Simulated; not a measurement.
NbRu: the effect of target pressure

Crystal: NbRu.

```
CELL_PARAMETERS angstrom
2.32893 -1.63712 0.00000
2.32893 1.63712 0.00000
-0.01449 0.00000 4.23709
ATOMIC_POSITIONS crystal
Ru 0.50000 0.50000 0.50000
Nb 0.00000 0.00000 0.00000
```

The cell comes from a database or a generator and needn't be the stable form of this composition.

Alike in all runs:

- Program: an electronic-structure code
- Task: relaxation of cell and atoms
- Functional: PBEsol
- Potentials or basis: all-electron LAPW, scalar-relativistic
- Basis error allowed: 0.001 eV/atom
- k mesh: 10 × 10 × 6
- Occupations: fermi-dirac, width 0.05 eV
- Spin: no spin polarisation

Each run relaxes the cell or the atoms first.

Q: One run gave: relaxed volume 14.37 Å³/atom. Which target pressure did it use?
A. 10 GPa
B. 30 GPa
C. 20 GPa
D. 5 GPa
E. 0 GPa

A: C.

```tsv
target pressure	relaxed volume (Å³/atom)
0 GPa	15.42
5 GPa	15.12
10 GPa	14.85
20 GPa	14.37
30 GPa	13.97
```

Timing: 5 timed runs behind this (PBEsol cell relaxation; inputs of 2 atoms) took 7.8 to 9 min of wall time each (median 8.7 min), on one thread of Intel Xeon at 2.5 GHz (Skylake/Cascade Lake). The hosts were shared, so the times are rough. The program was a development build.
